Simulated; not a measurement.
# Hf3N4: excitons and shallow donors from band masses and screening

The calculation used DFT PBEsol, scalar-relativistic, plane waves, PAW.

Plane waves to 420 eV, a k mesh through Γ of 6×6×6 on the computed 14-atom cell and Gaussian smearing (0.02 eV); no spin polarisation.

Relaxed cell: Fd-3m, a = 9.005 Å, b = 9.005 Å, c = 9.005 Å, α = 90.00°, β = 90.00°, γ = 90.00°, 14 atoms in the primitive cell. Whether it is the stable form of this composition wasn't checked.

The calculation gives a Kohn–Sham gap of 0.78 eV, an electron mass of 0.242 mₑ and a hole mass of 0.642 mₑ (harmonic means over x, y, z and over the bands degenerate at each edge), and ε∞ = 9.97 (independent particles, mean of the diagonal). The masses depend on direction at the band edges, which the isotropic model averages.

Estimate the binding energy and radius of a Wannier–Mott exciton and of a shallow donor, and say whether the hydrogenic model can hold.

The reduced mass is μ = mₙmₕ/(mₙ + mₕ) = 0.176 mₑ, with mₙ and mₕ the band masses. With E_b = 13.606 eV × μ/ε² and a = 0.529 Å × ε/μ (μ in mₑ) the exciton has E_b = 24 meV and a = 30 Å. For a donor μ is the electron mass: 33 meV and 22 Å. The exciton's radius is 5 times the shortest lattice vector (6.37 Å), so the continuum picture is reasonable. In a polar crystal the ions screen too, so a state bound more weakly than an optical phonon feels the larger static constant, which lowers the energy and widens the orbit. The other way, the small Kohn–Sham gap and the missing local fields make ε∞ too large and the masses tend to be too light, which underbinds. The edges lie at different points of the zone, so the exciton is indirect.

Spin-orbit coupling is left out, which matters for the bands of heavy elements.

Cost: 4 runs of about 8.4 core-minutes in all, on Oxide Virtual Turin-like Processor (Zen 5) (shared hosts).